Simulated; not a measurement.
The system is SnS.

```
CELL_PARAMETERS angstrom
0.00000 3.26514 3.26514
3.26514 0.00000 3.26514
3.26514 3.26514 0.00000
ATOMIC_POSITIONS crystal
Sn 0.00000 0.00000 0.00000
S 0.25000 0.25000 0.25000
```

Measurements of this composition are mostly on another form, of space group No. 62.

```yaml
Program: an electronic-structure code
Task: relaxation of cell and atoms
Functional: PBEsol
Dispersion: D4
Potentials_or_basis: built-in PAW
Cutoff: "420 eV (not typed: the program's choice for these potentials)"
k_mesh: 7 × 7 × 7
Occupations: fermi-dirac, width 0.05 eV
Spin: no spin polarisation
```

At the start: volume 34.81 Å³/atom.

Question: How do energy, volume and symmetry change on relaxing?

Answer: It ends after 5 steps and the volume is 32.39 Å³/atom (-7.0 %); space group F-43m (No. 216, to 0.05 Å).

The path:
| step | energy change (eV) | largest force (eV/Å) | volume (Å³) |
| --- | --- | --- | --- |
| 1 | 0.0000 | 0.0000 | 69.62 |
| 2 | -0.0383 | 0.0000 | 63.53 |
| 3 | -0.0412 | 0.0000 | 64.94 |
| 4 | -0.0412 | 0.0000 | 64.77 |
| 5 | -0.0407 | 0.0000 | 64.77 |

Final structure:
```cif
data_structure
_symmetry_space_group_name_H-M 'P 1'
_symmetry_Int_Tables_number 1
_cell_length_a 4.5078
_cell_length_b 4.5078
_cell_length_c 4.5078
_cell_angle_alpha 60.000
_cell_angle_beta 60.000
_cell_angle_gamma 60.000
_cell_volume 64.77
loop_
_atom_site_label
_atom_site_type_symbol
_atom_site_fract_x
_atom_site_fract_y
_atom_site_fract_z
_atom_site_occupancy
Sn1 Sn 0.00000 0.00000 0.00000 1
S1 S 0.25000 0.25000 0.25000 1
```

Caveat: the plane-wave basis is chosen anew once the cell has moved, so the energies of steps on either side of that aren't comparable; pairwise dispersion overbinds metals, which lowers pressure and volume; the PAW data sets come from PBE, with cores solved anew for the run's functional, which leaves a small shift of forces and pressure.

The PBEsol+D4 cell relaxation behind this (2 atoms in its input) took 15 s on 2 threads of Intel Xeon at 2.5 GHz (Skylake/Cascade Lake), with a peak memory of 0.37 GiB. Launch command: `dft run input.yaml --threads 2 --pin off --max-ram 5632MiB --backend cpu --events-out ev --progress --plain --runs-dir out`. The host was shared with other jobs. The program was a development build.
